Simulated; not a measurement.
## Compressing Sr$_{3}$Mg: a fit and a missing row

Sr$_{3}$Mg, Pm-3m, a = 5.654 Å. The structure is a Materials Project entry; whether it is the stable form wasn't checked. The program: PBE, PAW, 420 eV, Γ-centred 8×8×8 mesh on 4 atoms, Gaussian smearing 0.10 eV; no spin polarisation. Symmetry fixes shape and atoms, so the cell is only scaled; pressure is positive in compression.

```tsv
V (Å³/atom)	P (GPa)
39.770	?
41.126	1.64
42.482	1.03
43.838	0.50
45.193	0.04
46.549	-0.36
47.905	-0.72
49.713	-1.12
```

Take V0 = 45.193 Å³/atom, count pressures from its P0 = 0.04 GPa, fit the third-order Birch–Murnaghan form to the other rows, and predict the missing pressure.

With the Eulerian strain f = ½[(V0/V)^(2/3) − 1] and y = (P − P0)/[3f(1 + 2f)^(5/2)], the form is the line y = B0 + 1.5 B0 (B0′ − 4) f. Rows (f, y): 0.03244, 14.05; 0.02105, 14.14; 0.01025, 14.22; -0.00976, 14.35; -0.01905, 14.65; -0.03079, 14.72. Means f = 0.0006900, y = 14.355; Σ(Δf)² = 0.003004, ΣΔfΔy = -0.03261; the slope is their ratio. y = 14.36 − 10.86 f GPa, so B0 = 14.4 GPa and B0′ = 4 + 2 × (-10.86)/(3 × 14.36) = 3.50. At V = 39.770, f = 0.04448, y = 13.877 and P = 2.33 GPa. The run gave 2.33 GPa, the same to the digits shown.

Wall time of the runs with 4 atoms in the input, where recorded: PBE single point (7 runs), 13 to 20 s each on one thread of Arm Neoverse N1; PBE cell relaxation, 25 s on one thread of Arm Neoverse V1. The times give a sense of scale, and aren't a controlled comparison. The hosts were shared, so the times are rough. The program was a development build.
